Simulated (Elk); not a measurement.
**HgS: equation of state with PBEsol**

Crystal: HgS.

```xyz
2
Lattice="0.0000 2.9259 2.9259 2.9259 0.0000 2.9259 2.9259 2.9259 0.0000" Properties=species:S:1:pos:R:3 pbc="T T T"
Hg    0.0000    0.0000    0.0000
S     4.3888    4.3888    4.3888
```

Measurements of this composition are mostly on another form, of space group No. 152.

```
Program                                   : Elk 11.2.3 (patched build)
Task                                      : equation of state
Functional                                : PBEsol
Potentials or basis                       : APW+lo converged
rgkmax                                    : 10
k mesh                                    : 8 × 8 × 8
Occupations                               : fermi-dirac, width 0.05 eV
Spin                                      : no spin polarisation
Local orbitals added to the species files : ["S d"]
Muffin-tin radii                          : Hg 2.51, S 1.97 bohr
gmaxvr                                    : 20
lmaxapw                                   : 10
lmaxo                                     : 8
nrmtscf                                   : 1.5
nxlo                                      : 2
lorbcnd                                   : yes
nempty                                    : 8
epspot                                    : 1e-06
epsengy                                   : 1e-05
maxscl                                    : 120
tforce                                    : yes
```

```yaml
Equilibrium_volume: 25.39 Å³/atom
Bulk_modulus: 60 GPa
Pressure_derivative_of_the_bulk_modulus: 4.9
```

Energy against volume, from the lowest point:
```tsv
volume (Å³/atom)	energy (meV/atom)
23.544	29.23
24.045	14.82
24.546	5.51
25.047	0.74
25.548	0.00
26.049	2.86
26.550	8.91
```

All runs of the series together: 10 min on 4 threads of Arm Neoverse V2, on a shared host.

The run has no spin-orbit coupling, so splittings on Hg are missing. Zero-point motion and thermal expansion aren't in these numbers.
